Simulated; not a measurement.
MnSe across functionals

```
Mn Se
1.0
     0.00000    2.72400    2.72400
     2.72400    0.00000    2.72400
     2.72400    2.72400    0.00000
Mn Se
1 1
Direct
  0.00000 0.00000 0.00000
  0.50000 0.50000 0.50000
```

Atoms are numbered in the order listed.

The cell is COD entry 9008676, as deposited and not checked against the literature; nothing was relaxed. It is an old determination, and later ones may differ.

Other magnetic orders may lie lower; this is the state that the run reached.

One fixed cell is solved with several functionals by all-electron LAPW, scalar-relativistically. A positive pressure means that the functional wants a larger cell.

Settings: a Γ-centred 10×10×10 k mesh, Fermi–Dirac smearing of 0.05 eV, basis error target 0.25 meV/atom, spin-polarised from start moments Mn1 4 μB.

Task: One of the runs gave P (GPa) = -1.39, spin moment on Mn1 (μB) = 4.43, lowest spin-up level at Γ above −25 eV, from the valence-band top or, without a gap, the Fermi level (eV) = -14.49. Which setting was it?
A. PBE
B. PBEsol
C. LDA
D. r²SCAN

Result: A. The full set:
```tsv
setting	P (GPa)	spin moment on Mn1 (μB)	lowest spin-up level at Γ above −25 eV, from the valence-band top or, without a gap, the Fermi level (eV)
PBE	-1.39	4.43	-14.49
LDA	-8.73	4.31	-14.48
PBEsol	-5.20	4.41	-14.50
r²SCAN	0.80	4.65	-15.13
```

Cost: 4 timed runs behind this (inputs of 2 atoms) needed 37 s to 2.2 min of wall time each, on one thread (processor not recorded). The program was a development build.
